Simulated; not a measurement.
# An input for ZnO

ZnO is taken as a measured crystal structure (space group P6_3mc), 4 atoms in the cell. Source: COD entry 1011258; the sample's temperature and pressure aren't taken into account, and it need not be the stable phase.

Computed with DFT, PBE, PAW, plane waves, scalar-relativistic.

```yaml
crystal:
  lattice:
    - [3.21999922, 0.0, 0.0]
    - [-1.60999961, 2.78860113, 0.0]
    - [0.0, 0.0, 5.2]
  atoms:
    - { symbol: Zn, position: [0.33333333, 0.66666667, 0.0] }
    - { symbol: Zn, position: [0.66666667, 0.33333333, 0.5] }
    - { symbol: O, position: [0.33333333, 0.66666667, 0.375] }
    - { symbol: O, position: [0.66666667, 0.33333333, 0.875] }
hamiltonian:
  xc: pbe
  pseudopotentials: { kind: paw }
basis:
  ecutwfc: 420
kpoints:
  mp_grid: { grid: [8, 8, 4] }
scf:
  occupations: { method: fermi_dirac, width: 0.03 }
  lower_state_search: "off"
  mixing: { algorithm: pulay2 }
output:
  forces: true
  stress: true
```

Gaps of semilocal functionals run low against measured ones.

The run was started with:
```sh
dft run input.yaml --threads 2 --pin off --max-ram 5120MiB --backend cpu --events-out ev --progress --plain --runs-dir out
```

Machine: 2 threads of Arm Neoverse V1, with other jobs on the host.

Does the program run this input?

No, it refuses it: YAML parse error: error: line 21 column 24: unknown variant `pulay2`, expected one of auto, anderson, broyden, msr1 [...]

What has to change?

The fault: unknown mixer pulay2. Name one of the mixers that the message lists, or leave the key out. Without it the same cell converges in 6 iterations, with a gap of 0.82 eV on the k-mesh.
